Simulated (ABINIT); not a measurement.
Wanted: the native input for an ABINIT 10.8.3 (patched build) run.

- Task: equation of state
- Functional: BLYP
- Dispersion: D3(BJ)
- Potentials or basis: JTH PAW PBE v2.0
- Cutoff: 544 eV
- k mesh: 10 × 10 × 10
- Occupations: fermi-dirac, width 0.05 eV
- Spin: no spin polarisation
- Fine-grid cutoff: 1088.46 eV
- Exchange and correlation inside the PAW spheres: full angular mesh (pawxcdev 0, this build's default; the released program takes 1)

Crystal: NbC (Niobocarbide).

```
Nb C
1.0
     0.00000    2.23455    2.23455
     2.23455    0.00000    2.23455
     2.23455    2.23455    0.00000
Nb C
1 1
Direct
  0.00000 0.00000 0.00000
  0.50000 0.50000 0.50000
```

These files were run (other wordings do the same):

run.abi

```
ndtset 7
getwfk -1
scalecart1 3*0.9795861087
scalecart2 3*0.9864848297
scalecart3 3*0.9932883884
scalecart4 3*1.0000000000
scalecart5 3*1.0066227096
scalecart6 3*1.0131594038
scalecart7 3*1.0196128224

pp_dirpath "./"
pseudos "Nb.GGA_PBE-JTH.xml, C.GGA_PBE-JTH.xml"

acell 3.1601309158 3.1601309158 3.1601309158 Angstrom
rprim
     0.0000000000     0.7071067812     0.7071067812
     0.7071067812     0.0000000000     0.7071067812
     0.7071067812     0.7071067812     0.0000000000
ntypat 2
znucl 41 6
natom 2
typat 1 2
xred
     0.0000000000     0.0000000000     0.0000000000
     0.5000000000     0.5000000000     0.5000000000

ecut 20.0
pawecutdg 40.0

kptopt 1
ngkpt 10 10 10
nshiftk 1
shiftk 0.0 0.0 0.0

ixc -106131
vdw_xc 7

nband 13
occopt 3
tsmear 0.00183747

nstep 100
tolvrs 1.0e-9

iomode 3
prtwf 1
prtden 0
prteig 0
prtebands 0
enunit 1
```

Potentials or basis: JTH PAW PBE v2.0.

The run is started by

```sh
$ abinit run.abi > log 2>&1
```

Results of the run:

```json
{
 "Equilibrium volume": "11.04 Å³/atom",
 "Bulk modulus": "306 GPa",
 "Pressure derivative of the bulk modulus": "4.3 (rough: it moves with the points fitted)"
}
```

Caveat: pressures at fixed basis lie under the slope of the energies; the PAW data sets were made with another functional, which shifts forces and pressure a little.

Wall time 89 s on 1 thread of Arm Neoverse V2, on a shared host, peak memory 0.14 GiB.
